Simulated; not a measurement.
# EuCd2P2 (P-3m1): other levels of theory at one geometry

An exercise on one series of results from a longer session: the logs are not shown, and one member is left open.

Program: an electronic-structure code. Level of theory: DFT at several levels, plane waves, PAW. These are calculated values, not measurements.

1 further run of the same task is left out (it didn't finish). Runs told in other sessions of the task aren't counted.

## The structure to begin with

Symmetry: P-3m1, No. 164, trigonal system. Conventional cell: a = 4.365 Å, b = 4.365 Å, c = 7.212 Å, α = 90.00°, β = 90.00°, γ = 120.00°. Cd (site symmetry 3m) is surrounded by 4 P at 2.65 to 2.80 Å. Eu (site symmetry -3m) is surrounded by 6 P at 3.09 Å. Around P (site symmetry 3m) lie 4 Cd at 2.65 to 2.80 Å and 3 Eu at 3.09 Å.

As a file:

```
Cd Eu P
1.0
     4.36530    0.00000    0.00000
    -2.18265    3.78046    0.00000
     0.00000    0.00000    7.21177
Cd Eu P
2 1 2
Direct
  0.66667 0.33333 0.36272
  0.33333 0.66667 0.63728
  0.00000 0.00000 0.00000
  0.66667 0.33333 0.75137
  0.33333 0.66667 0.24863
```

This cell comes from an earlier session at PBE+U (U_eff = 6 eV on Eu 4f): 23.803 Å³/atom at 0.00 GPa, on a 6×6×4 mesh, mesh gap 0.39 eV, spin moments in the atoms' spheres Eu 6.89 μB.

Levels to run: PBE+U with U = 7 eV on Eu 4f; PBE+U with U = 5 eV on Eu 4f; PBE+U+SOC with U = 6 eV on Eu 4f, moments along [001]; HSE06; PBE+U+SOC with U = 6 eV on Eu 4f, moments along [111]. Hardware: 4 threads of Arm Neoverse V2, shared host.

The first run:

The input, input.yaml:

```yaml
crystal:
  lattice:
    - [4.3652963595, 0.0, 0.0]
    - [-2.1826481798, 3.7804575424, 0.0]
    - [0.0, 0.0, 7.2117671238]
  atoms:
    - { symbol: Cd, position: [0.6666666667, 0.3333333333, 0.3627185508] }
    - { symbol: Cd, position: [0.3333333333, 0.6666666667, 0.6372814492] }
    - { symbol: Eu, position: [0.0, 0.0, 0.0], spin: 7.58 }
    - { symbol: P, position: [0.6666666667, 0.3333333333, 0.7513748331] }
    - { symbol: P, position: [0.3333333333, 0.6666666667, 0.2486251669] }
basis:
  ecutwfc: 420
  ecutrho_ratio: 4
kpoints:
  mp_grid: { grid: [6, 6, 4] }
hamiltonian:
  xc: pbe
  hubbard: { sites: [{ species: Eu, l: f, u_eff: 7.0 }] }
scf:
  occupations: { method: gaussian, width: 0.05 }
  lower_state_search: "off"
output:
  forces: true
  stress: true
  eigenvalues: true
  populations: true
  hubbard: { sites: [{ species: Eu, l: f }] }
  dos: { projected: true, de: 0.02 }
magnetization:
  spin_polarized: true
checkpoint:
  read: start.run
  write: ck
  compress: false
  write_wavefunctions: false
  write_every: 100000
```

start.run holds the state of a PBE+U run on this cell.

Started as:

```
dft run input.yaml --threads 4 --pin off --max-ram 7168MiB --backend cpu --events-out ev --progress --plain --runs-dir out
```

Among the steps run: PBE+U with U = 7 eV on Eu 4f; PBE+U with U = 5 eV on Eu 4f; Seeding on a coarse mesh: PBE+U+SOC with U = 6 eV on Eu 4f, moments along [001]; PBE+U+SOC with U = 6 eV on Eu 4f, moments along [001]; HSE06; Seeding on a coarse mesh: PBE+U+SOC with U = 6 eV on Eu 4f, moments along [111]; PBE+U+SOC with U = 6 eV on Eu 4f, moments along [111].

One table of the session follows, with a row left open; its other results are not shown here.

```
                                                level  gap on the mesh (eV)  pressure (GPa)  largest spin moment (μB)
                         PBE+U with U = 6 eV on Eu 4f                  0.39             0.0                      6.89
                         PBE+U with U = 5 eV on Eu 4f                     ?               ?                         ?
                         PBE+U with U = 7 eV on Eu 4f                  0.44             0.1                      6.89
PBE+U+SOC with U = 6 eV on Eu 4f, moments along [001]                  0.37            -0.1                      6.84
PBE+U+SOC with U = 6 eV on Eu 4f, moments along [111]                  0.37            -0.1                      6.84
                                                HSE06                  0.89            -0.8                      6.91
```

Q: Estimate the row for PBE+U with U = 5 eV on Eu 4f from the others.

As computed: gap on the mesh (eV): 0.32; pressure (GPa): -0.1; largest spin moment (μB): 6.88. In the column «gap on the mesh (eV)» it is the lowest.

Caveats from the session: Runs that start from the base's state can stay on it, so another U may have a lower state that wasn't reached. Warnings in the runs' records: stability check not made, stress scf threshold loose, stress exchange threshold loose.

Time and hardware: 8 timed runs behind this (inputs of 5 atoms) took 5.5 to 92 s of wall time each (median 36 s), on 4 threads of Arm Neoverse V2. For example: PBE+U single point (2 runs), 5.5 to 5.6 s each; PBE+U single point with spin-orbit coupling (4 runs), 22 to 92 s each; HSE06 single point, 76 s. Each time covers all that its run computed. The machines were shared, and the program was a development build.
